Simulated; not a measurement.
Runs of the program on Si. The structure is hexagonal, space group P6/mmm (No. 191). The conventional cell has a = 2.621 Å, b = 2.621 Å, c = 2.466 Å, α = 90.00°, β = 90.00°, γ = 120.00°. Si (site symmetry 6/mmm) has 8 Si at 2.47 to 2.62 Å as nearest neighbours. This isn't the form of Si at room conditions, which is diamond.

```csv
task,level,cell,smearing,gap on the mesh (eV),pressure (GPa)
single point,revPBE+D4,as given,gaussian 0.05 eV,none,-3.9
single point,PBE,as given,gaussian 0.1 eV,none,(a)
relaxation of cell and atoms,PBEsol,relaxed,gaussian 0.05 eV,none,0.0
single point,PBEsol,as given,gaussian 0.05 eV,none,0.5
```

Alike in all rows: potentials or basis built-in PAW; no spin polarisation; k mesh 12 × 12 × 11; cutoff (eV) 420.

Question: Fill in the values left out.

Answer: (a) 3.1.

Caveats: the PAW data sets come from PBE, with cores solved anew for the run's functional, which leaves a small shift of forces and pressure (some runs); pairwise dispersion overbinds metals, which lowers pressure and volume (some runs); the plane-wave basis is chosen anew once the cell has moved, so the energies of steps on either side of that aren't comparable (some runs).

A gap of «none» marks a metal or a gap under the smearing width.

Wall-clock times: PBEsol single point, 0.47 s; PBE single point, 1 s; revPBE+D4 single point, 1.1 s; PBEsol cell relaxation, 1.9 s. They ran on 2 threads of Arm Neoverse V2. The times give a sense of scale, and aren't a controlled comparison. The hosts were shared with other jobs. The program was a development build.
